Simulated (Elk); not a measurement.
Cu2Se in Elk: tuning threads

Input of the first run (threads 56); the others differ in this setting and in those tied to it:

elk.in

```
tasks
  0

xctype
  20

rgkmax
  8.0

gmaxvr
  14.0

lmaxapw
  9

lmaxo
  8

nrmtscf
  1.5

nempty
  8

epspot
  1e-06

epsengy
  1e-05

maxscl
  120

stype
  3

swidth
  0.001837466

tforce
  .true.

sppath
  './'

avec
  0.00000000000 5.48211249507 5.48211249507
  5.48211249507 0.00000000000 5.48211249507
  5.48211249507 5.48211249507 0.00000000000

atoms
  2
  'Se.in'
  1
  0.0000000000 0.0000000000 0.0000000000   0.000 0.000 0.000
  'Cu.in'
  2
  0.2500000000 0.2500000000 0.2500000000   0.000 0.000 0.000
  0.7500000000 0.7500000000 0.7500000000   0.000 0.000 0.000

ngridk
  8 8 8
```

The input Se.in:

```
 'Se'                                       : spsymb
 'selenium'                                 : spname
  -34.0000                                  : spzn
   143935.2749                              : spmass
  0.342997E-06    2.2700    37.1314    500    : rminsp, rmt, rmaxsp, nrmt
  12                                        : nstsp
   1   0   1   2.00000  T                   : nsp, lsp, ksp, occsp, spcore
   2   0   1   2.00000  T
   2   1   1   2.00000  T
   2   1   2   4.00000  T
   3   0   1   2.00000  T
   3   1   1   2.00000  T
   3   1   2   4.00000  T
   3   2   2   4.00000  F
   3   2   3   6.00000  F
   4   0   1   2.00000  F
   4   1   1   2.00000  F
   4   1   2   2.00000  F
   1                                        : apword
    0.1500   0  F                           : apwe0, apwdm, apwve
   0                                        : nlx
   5                                        : nlorb
   0   2                                    : lorbl, lorbord
    0.1500   0  F                           : lorbe0, lorbdm, lorbve
    0.1500   1  F
   1   2                                    : lorbl, lorbord
    0.1500   0  F                           : lorbe0, lorbdm, lorbve
    0.1500   1  F
   2   2                                    : lorbl, lorbord
    0.1500   0  F                           : lorbe0, lorbdm, lorbve
    0.1500   1  F
   2   2                                    : lorbl, lorbord
    0.1500   0  F                           : lorbe0, lorbdm, lorbve
   -1.9444   0  T
   0   2                                    : lorbl, lorbord
    0.1500   0  F                           : lorbe0, lorbdm, lorbve
   -0.6402   0  T
```

The input Cu.in:

```
 'Cu'                                       : spsymb
 'copper'                                   : spname
  -29.0000                                  : spzn
   115837.2717                              : spmass
  0.371391E-06    2.2700    42.9740    500    : rminsp, rmt, rmaxsp, nrmt
  10                                        : nstsp
   1   0   1   2.00000  T                   : nsp, lsp, ksp, occsp, spcore
   2   0   1   2.00000  T
   2   1   1   2.00000  T
   2   1   2   4.00000  T
   3   0   1   2.00000  T
   3   1   1   2.00000  F
   3   1   2   4.00000  F
   3   2   2   4.00000  F
   3   2   3   6.00000  F
   4   0   1   1.00000  F
   1                                        : apword
    0.1500   0  F                           : apwe0, apwdm, apwve
   0                                        : nlx
   5                                        : nlorb
   0   2                                    : lorbl, lorbord
    0.1500   0  F                           : lorbe0, lorbdm, lorbve
    0.1500   1  F
   1   2                                    : lorbl, lorbord
    0.1500   0  F                           : lorbe0, lorbdm, lorbve
    0.1500   1  F
   2   2                                    : lorbl, lorbord
    0.1500   0  F                           : lorbe0, lorbdm, lorbve
    0.1500   1  F
   1   2                                    : lorbl, lorbord
    0.1500   0  F                           : lorbe0, lorbdm, lorbve
   -2.6152   0  T
   2   2                                    : lorbl, lorbord
    0.1500   0  F                           : lorbe0, lorbdm, lorbve
   -0.1918   0  T
```

Potentials or basis: APW+lo.

The run is started by

```bash
$ OMP_NUM_THREADS=56 elk
```

The cell comes from a database or a generator and needn't be the stable form of this composition.

Hardware: Arm Neoverse N1.

```csv
threads,energy less the last converged row (meV/atom),SCF cycles,wall time (s),peak memory (GiB)
56,0.00,19,8.2,0.76
32,0.00,19,8.1,0.74
16,0.00,19,9.8,0.3
8,0.00,19,15,0.19
4,0.00,19,25,0.14
2,0.00,19,46,0.1
1,0.00,19,86,0.09
```

Fastest here: 32 (8.1 s), level within noise with 56; slowest of those that converged: 1 (86 s). These are single runs, one after another on one machine, so differences under about a fifth mean little.

Caveat: the run has no spin polarisation; some core charge leaks from the spheres.
